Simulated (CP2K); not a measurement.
# HgS under changes of volume

One of the cells (25.047 Å³/atom); the others are scaled copies at fixed shape and fractional positions:

```
Hg S
1.0
     4.13778    0.00000    0.00000
     2.06889    3.58342    0.00000
     2.06889    1.19447    3.37848
Hg S
1 1
Direct
  0.00000 0.00000 0.00000
  0.75000 0.75000 0.75000
```

Measurements of this composition are mostly on another form, of space group No. 152.

```yaml
Program: CP2K 2026.2
Functional: LDA
Potentials_or_basis: GTH_POTENTIALS Hg GTH-PADE-q12, S GTH-PADE-q6; TZVP-MOLOPT-PBE-GTH basis
Density_cutoff: 6123 eV
k_mesh: 8 × 8 × 8
Occupations: fermi-dirac, width 0.0259 eV
Spin: no spin polarisation
```

```tsv
volume (Å³/atom)	energy over the lowest point (meV/atom)	pressure (GPa)
23.544	12.73	3.7
24.045	3.86	2.0
24.546	0.00	0.5
25.047	0.59	-0.8
25.548	5.13	-2.0
26.049	?	?
26.550	24.32	-4.0
```

What does the run at 26.049 Å³/atom give?

Energy over the lowest point 13.18 meV/atom; pressure -3.1 GPa.

Worked out: A Birch-Murnaghan fit of order 3 (a polynomial in V^(-2/3)) to the other rows has its minimum at 24.72 Å³/atom with B0 = V·E''(V) = 67 GPa and B' = 4.9. It gives 13.17 meV/atom at 26.049 Å³/atom, against the run's 13.18, and -dE/dV = -3.1 GPa, against -3.1.

Energies are extrapolated to zero smearing.

Caveats: the basis of atomic orbitals isn't converged, which shifts pressures, moduli and gaps.

Time and hardware: 7 timed runs behind this (LDA single point; inputs of 2 atoms) took 17 to 23 s of wall time each (median 18 s), on 2 threads of Arm Neoverse V2. Launch command: `OMP_NUM_THREADS=2 cp2k.psmp -i hgs_eos.inp -o hgs_eos.out`. The hosts were shared with other jobs, which can slow a run.
